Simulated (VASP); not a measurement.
# CsI (Fm-3m) in VASP: notebook, part 2 of 2

VASP 6.6.1. The steps go on from the part before.

**3. Relaxation of cell and atoms, PBEsol (cell and atoms relaxed tightly for response)**

Contents of INCAR:

```
SYSTEM = CsI
ALGO     = Normal         ! electronic algorithm
EDIFF    = 1E-6           ! SCF threshold, eV
EDIFFG   = -0.001         ! ionic threshold
ENCUT    = 600            ! plane-wave cutoff, eV
GGA      = PS             ! functional
IBRION   = 2              ! ionic algorithm
ISIF     = 3              ! what is computed and relaxed
ISMEAR   = 0              ! smearing method
LASPH    = .True.         ! aspherical terms in the spheres
LCHARG   = .False.        ! write CHGCAR
LREAL    = .False.        ! projectors in reciprocal space
LWAVE    = .False.        ! write WAVECAR
NELM     = 100            ! most SCF steps
NSW      = 80             ! ionic steps
PREC     = Accurate       ! precision mode
SIGMA    = 0.01           ! smearing width, eV
```

Contents of KPOINTS:

```
k-points
0
Gamma
  6 6 6
  0 0 0
```

Contents of POSCAR:

```
CsI
1.0
    0.0000000000      3.8187950971      3.8187950971
    3.8187950971      0.0000000000      3.8187950971
    3.8187950971      3.8187950971      0.0000000000
Cs I
1 1
Direct
    0.0000000000      0.0000000000      0.0000000000
    0.5000000000      0.5000000000      0.5000000000
```

Potentials or basis: VASP PAW PBE potentials, release 64 (Cs_sv, I).

Run with:

```bash
$ cat potpaw_PBE.64/Cs_sv/POTCAR potpaw_PBE.64/I/POTCAR > POTCAR
$ mpirun -np 1 vasp_std > vasp.out
```

OUTCAR:

```text
SYSTEM = CsI
   EDIFF = 1E-6
   EDIFFG = -0.001
   ENCUT = 600
   GGA = PS
   IBRION = 2
   ISIF = 3
   ISMEAR = 0
   LASPH = .True.
   LREAL = .False.
   NELM = 100
   NSW = 80
   PREC = Accurate

 ion  position               nearest neighbor table
   1  0.000  0.000  0.000-
   2  0.500  0.500  0.500-

  LATTYP: Found a face centered cubic cell.
 ALAT       =     7.6375901942

  Lattice vectors:

 A1 = (   0.0000000000,   3.8187950971,   3.8187950971)
 A2 = (   3.8187950971,   0.0000000000,   3.8187950971)
 A3 = (   3.8187950971,   3.8187950971,   0.0000000000)

Analysis of symmetry for initial positions (statically):
=====================================================================
 Subroutine PRICEL returns:
 Original cell was already a primitive cell.

 Routine SETGRP: Setting up the symmetry group for a
 face centered cubic supercell.

 Subroutine GETGRP returns: Found 48 space group operations
 (whereof 48 operations were pure point group operations)
 out of a pool of 48 trial point group operations.

The static configuration has the point symmetry O_h .

Analysis of symmetry for dynamics (positions and initial velocities):
=====================================================================
 Subroutine PRICEL returns:
 Original cell was already a primitive cell.

 Routine SETGRP: Setting up the symmetry group for a
 face centered cubic supercell.

 Subroutine GETGRP returns: Found 48 space group operations
 (whereof 48 operations were pure point group operations)
 out of a pool of 48 trial point group operations.

The dynamic configuration has the point symmetry O_h .

 Subroutine INISYM returns: Found 48 space group operations
 (whereof 48 operations are pure point group operations),
 and found     1 'primitive' translations

----------------------------------------------------------------------------------------

                                     Primitive cell
[... 110 lines left out ...]
   IVDW    =     0    specifies the selected vdW correction
   LEPSILON=     F    determine dielectric tensor
   LRPA    =     F    only Hartree local field effects (RPA)
 conjugate gradient relaxation of ions
 non-spin polarized calculation
 Gauss-broadening in eV      SIGMA  =   0.01
  energy-cutoff  :      600.00
  volume of cell :      111.38
 maximum number of plane-waves:      3730
 NGX is ok and might be reduce to    48
   NGX = 21   NGY = 21   NGZ = 21

--------------------------------------- Ionic step        1  -------------------------------------------

 number of electron      16.0000001 magnetization

 Free energy of the ion-electron system (eV)
  ---------------------------------------------------
  ext. energy  EPLUGINS =         0.00000000
  ---------------------------------------------------
  free energy    TOTEN  =        -5.76756991 eV

  energy without entropy =       -5.76756991  energy(sigma->0) =       -5.76756991

------------------------ aborting loop because EDIFF is reached ----------------------------------------

  FORCE on cell =-STRESS in cart. coord.  units (eV):
  Direction    XX          YY          ZZ          XY          YZ          ZX
  --------------------------------------------------------------------------------------
  -------------------------------------------------------------------------------------
  Total        0.0266600      0.0266600      0.0266600      0.0000000     -0.0000000      0.0000000
  in kB        0.3834962      0.3834962      0.3834962      0.0000000     -0.0000000      0.0000000
  external PRESSURE =       0.3834962 kB  Pullay stress =       0.0000000 kB
[... 89 lines left out ...]
  FREE ENERGIE OF THE ION-ELECTRON SYSTEM (eV)
  ---------------------------------------------------
  free  energy   TOTEN  =        -5.7675606160 eV

  energy  without entropy=       -5.7675606160  energy(sigma->0) =       -5.76756062

[... ionic steps 4 to 7 ...]

--------------------------------------- Ionic step        8  -------------------------------------------

 number of electron      16.0000000 magnetization

------------------------ aborting loop because EDIFF is reached ----------------------------------------
[... 67 lines left out ...]
--------------------------------------- Ionic step       10  -------------------------------------------

 number of electron      16.0000000 magnetization

 Free energy of the ion-electron system (eV)
  ---------------------------------------------------
  ext. energy  EPLUGINS =         0.00000000
  ---------------------------------------------------
  free energy    TOTEN  =        -5.76761126 eV

  energy without entropy =       -5.76761126  energy(sigma->0) =       -5.76761126

 E-fermi :  -0.4567     XC(G=0):  -7.1328

 val. band max:       -0.5664071922   @ k =   0.0000   0.0000   0.0000
 cond. band min:       3.3260598192   @ k =   0.0000   0.0000   0.0000
 fundamental gap:      3.8924670114
 Fermi energy:        -0.4567200812

 k-point     1 :       0.0000    0.0000    0.0000
  band No.  band energies     occupation
      1     -20.3923      2.00000
      2     -10.8417      2.00000
      3      -7.1811      2.00000
      4      -7.1811      2.00000
      5      -7.1811      2.00000
      6      -0.5664      2.00000
      7      -0.5664      2.00000
      8      -0.5664      2.00000
      9       3.3261      0.00000
     10       5.0294      0.00000
     11       5.0294      0.00000
     12       5.0294      0.00000
[... 252 lines left out ...]
  FREE ENERGIE OF THE ION-ELECTRON SYSTEM (eV)
  ---------------------------------------------------
  free  energy   TOTEN  =        -5.7676112617 eV

  energy  without entropy=       -5.7676112617  energy(sigma->0) =       -5.76761126

 reached required accuracy - stopping structural energy minimisation
```

OSZICAR:

```text
N       E                     dE             d eps       ncg     rms          rms(c)
DAV:   1     0.100180838703E+03    0.10018E+03   -0.65341E+03   384   0.120E+03
DAV:   2     0.302800170667E+01   -0.97153E+02   -0.90973E+02   592   0.173E+02
DAV:   3    -0.574972737896E+01   -0.87777E+01   -0.87560E+01   484   0.595E+01
DAV:   4    -0.589016218243E+01   -0.14043E+00   -0.14039E+00   460   0.916E+00
[... 54 lines left out ...]
   9 F= -.57676115E+01 E0= -.57676115E+01  d E =-.768206E-06
       N       E                     dE             d eps       ncg     rms          rms(c)
DAV:   1    -0.576761452626E+01   -0.24343E-05   -0.49759E-05   392   0.405E-02    0.766E-03
DAV:   2    -0.576761208389E+01    0.24424E-05   -0.33903E-06   392   0.107E-02    0.328E-03
DAV:   3    -0.576761126174E+01    0.82215E-06   -0.21173E-06   244   0.819E-03
  10 F= -.57676113E+01 E0= -.57676113E+01  d E =-.480121E-06
```

Wall time 2.7 min (1 thread of Intel Xeon Platinum 8259CL at 2.50GHz (Skylake/Cascade Lake), shared host); peak memory 0.33 GiB.

Results:

- Free energy: -5.7676 eV
- Relaxed volume: 55.89 Å³/atom
- Relaxed cell: a = 5.407 Å, b = 5.407 Å, c = 5.407 Å, α = 60.00°, β = 60.00°, γ = 60.00°
- Space group after relaxing (to 0.05 Å): Fm-3m (No. 225)
- Energy gained by relaxing: 0.0 meV/atom
- Ionic steps: 10
- Pressure after relaxing: 0.0 GPa
- Band gap on the k mesh: 3.89 eV, direct

Final structure:
```
Cs I
1.0
     0.00000    3.82345    3.82345
     3.82345    0.00000    3.82345
     3.82345    3.82345    0.00000
Cs I
1 1
Direct
  0.00000 0.00000 0.00000
  0.50000 0.50000 0.50000
```

Levels at points of the mesh, in eV from the valence-band top:
```
           k point  band 6  band 7  band 8  band 9  band 10  band 11
(0.00, 0.00, 0.00)    0.00    0.00    0.00    3.89     5.60     5.60
(0.50, 0.00, 0.00)   -0.89   -0.40   -0.40    5.86     6.41     7.45
(0.50, 0.50, 0.00)   -0.30   -0.09   -0.09    4.32     5.96     7.02
```

Caveat: the PAW data sets were made with another functional, which shifts forces and pressure a little; spin-orbit coupling is left out, which moves the levels of the heavy elements. A k mesh can miss the band edges.
